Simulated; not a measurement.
## Ti9CO20: frames of a relaxation, C_Ti, charge +0, atoms relaxed at the host's cell

All numbers are calculated (PBEsol, no spin polarisation, no spin-orbit coupling; PAW set soft_2, 420 eV, k-mesh 2×2×2 shifted by half a step), not measured.

Positions in Å and forces in eV/Å; free energies count from the last frame.

```
30
Lattice="-5.653 1.884 -4.779 -1.884 -5.653 4.779 1.884 5.653 4.779" Properties=species:S:1:pos:R:3:forces:R:3 pbc="T T T" step=1 dE=5.392eV
C    -1.884    1.884    4.779    0.000    0.000    0.000
Ti    0.000    0.000    0.000    0.062   -0.150    0.268
Ti   -3.769    3.769    0.000   -0.062    0.150    0.268
Ti   -3.769    0.000    0.000   -0.150   -0.062   -0.268
Ti   -1.884   -1.884    4.779    0.150    0.062   -0.268
Ti   -3.769    1.884    2.390    0.003    0.130    0.038
Ti   -1.884    0.000    7.169   -0.130    0.003   -0.038
Ti    0.000    1.884    2.390   -0.003   -0.130    0.038
Ti   -5.653    0.000   -2.390    0.000    0.000    0.000
Ti   -3.769   -1.884    2.390    0.130   -0.003   -0.038
O    -3.769    1.884    4.372    2.014    0.015    0.230
O    -1.884    0.000   -0.407    0.056    0.152   -0.031
O     0.000    1.884    4.372   -2.014   -0.015    0.230
O    -5.653    0.000   -0.407    0.000    0.000   -0.022
O    -3.769   -1.884    4.372   -0.056   -0.152   -0.031
O    -3.769    0.000    1.983   -0.028   -0.505   -0.312
O     0.000    3.769    1.983    0.028    0.505   -0.312
O    -5.653    1.884   -2.796    0.025    0.008   -0.102
O    -3.769    3.769    1.983   -0.025   -0.008   -0.102
O    -3.769   -3.769    1.983    0.000    0.000   -2.184
O    -3.769    1.884    0.407    0.152   -0.056    0.031
O    -1.884    0.000    5.186   -0.015    2.014   -0.230
O    -1.884   -3.769    5.186   -0.152    0.056    0.031
O    -3.769    5.653    0.407    0.000    0.000    0.022
O    -3.769   -1.884    0.407    0.015   -2.014   -0.230
O    -1.884    1.884    2.796    0.000    0.000    2.184
O    -5.653    1.884    2.796    0.505   -0.028    0.312
O    -5.653   -1.884    2.796   -0.505    0.028    0.312
O    -1.884    5.653    2.796    0.008   -0.025    0.102
O    -1.884   -1.884    2.796   -0.008    0.025    0.102
```

```
30
Lattice="-5.653 1.884 -4.779 -1.884 -5.653 4.779 1.884 5.653 4.779" Properties=species:S:1:pos:R:3:forces:R:3 pbc="T T T" step=5 dE=2.802eV
C    -1.884    1.884    4.779    0.000    0.000    0.000
Ti    0.052    0.043    0.063    0.209    0.121    0.009
Ti   -3.820    3.725    0.063   -0.209   -0.121    0.009
Ti   -3.725   -0.052   -0.063    0.121   -0.209   -0.009
Ti   -1.928   -1.833    4.716   -0.121    0.209   -0.009
Ti   -3.736    1.859    2.513   -0.577    0.240   -0.143
Ti   -1.859    0.032    7.045   -0.240   -0.577    0.143
Ti   -0.032    1.910    2.513    0.577   -0.240   -0.143
Ti   -5.653    0.000   -2.390    0.000    0.000    0.000
Ti   -3.794   -1.917    2.266    0.240    0.577    0.143
O    -3.709    1.887    4.532   -0.972    0.017   -0.229
O    -1.855    0.073   -0.504   -0.089   -0.047   -0.049
O    -0.060    1.882    4.532    0.972   -0.017   -0.229
O    -5.653    0.000   -0.439    0.000    0.000   -0.127
O    -3.798   -1.958    4.276    0.089    0.047   -0.049
O    -3.736   -0.080    1.933    0.025   -0.059    0.310
O    -0.033    3.849    1.933   -0.025    0.059    0.310
O    -5.742    1.920   -2.735   -0.172    0.126    0.153
O    -3.680    3.733    2.044    0.172   -0.126    0.153
O    -3.769   -3.769    1.413    0.000    0.000    0.183
O    -3.696    1.855    0.504   -0.047    0.089    0.049
O    -1.887    0.060    5.026   -0.017   -0.972    0.229
O    -1.958   -3.739    5.283    0.047   -0.089    0.049
O    -3.769    5.653    0.439    0.000    0.000    0.127
O    -3.766   -1.944    0.247    0.017    0.972    0.229
O    -1.884    1.884    3.366    0.000    0.000   -0.183
O    -5.573    1.917    2.846    0.059    0.025   -0.310
O    -5.733   -1.917    2.846   -0.059   -0.025   -0.310
O    -1.848    5.742    2.735    0.126    0.172   -0.153
O    -1.920   -1.973    2.735   -0.126   -0.172   -0.153
```

```
30
Lattice="-5.653 1.884 -4.779 -1.884 -5.653 4.779 1.884 5.653 4.779" Properties=species:S:1:pos:R:3:forces:R:3 pbc="T T T" step=15 dE=0.000eV
C    -1.884    1.884    4.779    0.000    0.000    0.000
Ti   -0.204    0.042    0.177   -0.015    0.010   -0.009
Ti   -3.565    3.727    0.177    0.015   -0.010   -0.009
Ti   -3.727    0.204   -0.177    0.010    0.015    0.009
Ti   -1.927   -2.088    4.602   -0.010   -0.015    0.009
Ti   -4.053    1.967    2.547   -0.003    0.009    0.024
Ti   -1.967   -0.284    7.012   -0.009   -0.003   -0.024
Ti    0.284    1.802    2.547    0.003   -0.009    0.024
Ti   -5.653    0.000   -2.390    0.000    0.000    0.000
Ti   -3.687   -1.600    2.233    0.009    0.003   -0.024
O    -4.183    2.173    4.379   -0.005   -0.014   -0.028
O    -1.845    0.244   -0.635   -0.003   -0.003   -0.011
O     0.415    1.596    4.379    0.005    0.014   -0.028
O    -5.653    0.000   -0.440    0.000    0.000    0.008
O    -3.808   -2.128    4.144    0.003    0.003   -0.011
O    -3.674    0.128    2.450   -0.003   -0.007   -0.002
O    -0.095    3.640    2.450    0.003    0.007   -0.002
O    -5.928    1.876   -2.695    0.003    0.023    0.014
O    -3.494    3.777    2.084   -0.003   -0.023    0.014
O    -3.769   -3.769    1.175    0.000    0.000    0.015
O    -3.525    1.845    0.635   -0.003    0.003    0.011
O    -2.173   -0.415    5.179    0.014   -0.005    0.028
O    -2.128   -3.729    5.414    0.003   -0.003    0.011
O    -3.769    5.653    0.440    0.000    0.000   -0.008
O    -3.480   -1.470    0.400   -0.014    0.005    0.028
O    -1.884    1.884    3.604    0.000    0.000   -0.015
O    -5.782    1.979    2.329    0.007   -0.003    0.002
O    -5.525   -1.979    2.329   -0.007    0.003    0.002
O    -1.893    5.928    2.695    0.023   -0.003   -0.014
O    -1.876   -2.159    2.695   -0.023    0.003   -0.014
```

Cost: 4 timed runs behind this (inputs of 6 to 30 atoms) took 2.5 to 64 s of wall time each, on 8 threads of Arm Neoverse V2. Of these: PBEsol single point (30 atoms), 2.5 s; PBEsol cell relaxation (6 atoms), 8.8 s; PBEsol relaxation (30 atoms), 64 s. Launch command: `dft run input.yaml --threads 8 --pin off --max-ram 16384MiB --backend cpu --events-out ev --progress --plain --runs-dir out`. Each time covers all that its run computed. The machines were shared, so the times are rough. The program was a development build.
